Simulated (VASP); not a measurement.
The system is ZrP.

```
CELL_PARAMETERS angstrom
3.70871 0.00000 0.00000
-1.85435 3.21184 0.00000
0.00000 0.00000 12.56778
ATOMIC_POSITIONS crystal
Zr 0.33333 0.66667 0.38415
Zr 0.66667 0.33333 0.88415
Zr 0.66667 0.33333 0.61585
Zr 0.33333 0.66667 0.11585
P 0.66667 0.33333 0.25000
P 0.33333 0.66667 0.75000
P 0.00000 0.00000 0.50000
P 0.00000 0.00000 0.00000
```

The cell comes from a database or a generator and needn't be the stable form of this composition.

```yaml
Program: VASP 6.6.1
Task: relaxation of cell and atoms
Functional: PBE
Dispersion: D3(BJ)
Potentials_or_basis: VASP PAW PBE potentials, release 64 (Zr_sv, P)
Cutoff: 600 eV
k_mesh: 12 × 12 × 3
Occupations: methfessel-paxton, width 0.1 eV
Spin: no spin polarisation
```

At the start: pressure -4.7 GPa; volume 18.71 Å³/atom.

Where does the relaxation end?

Over 8 steps the energy falls by 10.0 meV/atom and the volume is 18.08 Å³/atom (-3.4 %); space group P6_3/mmc (No. 194, to 0.05 Å).

The path:
| step | energy change (eV) | largest force (eV/Å) | pressure (GPa) | volume (Å³) |
| --- | --- | --- | --- | --- |
| 1 | 0.0000 | 0.0197 | -4.74 | 149.70 |
| 2 | 0.0684 | 0.0799 | 7.51 | 138.03 |
| 3 | -0.0783 | 0.0192 | -0.03 | 144.64 |
| 4 | -0.0783 | 0.0202 | 0.07 | 144.54 |
| 5 | -0.0800 | 0.0150 | 0.06 | 144.49 |
| 6 | -0.0802 | 0.0124 | 0.05 | 144.47 |
| 7 | -0.0802 | 0.0126 | 0.06 | 144.47 |
| 8 | -0.0802 | 0.0000 | -0.07 | 144.60 |

Final structure:
```xyz
8
Lattice="3.6565 0.0000 0.0000 -1.8283 3.1666 0.0000 0.0000 0.0000 12.4884" Properties=species:S:1:pos:R:3 pbc="T T T"
Zr    0.0000    2.1111    4.7960
Zr    1.8283    1.0555   11.0402
Zr    1.8283    1.0555    7.6924
Zr    0.0000    2.1111    1.4482
P     1.8283    1.0555    3.1221
P     0.0000    2.1111    9.3663
P     1.8283    3.1666    6.2442
P    -1.8283    3.1666   12.4884
```

Caveat: pairwise dispersion overbinds metals, which lowers pressure and volume.

Time and hardware: the PBE+D3(BJ) cell relaxation behind this (8 atoms in its input) needed 6.3 min on 2 MPI ranks of Intel Xeon 6975P-C (Granite Rapids). Command: `mpirun -np 2 vasp_std > vasp.out`. The host was shared, so the time is rough.
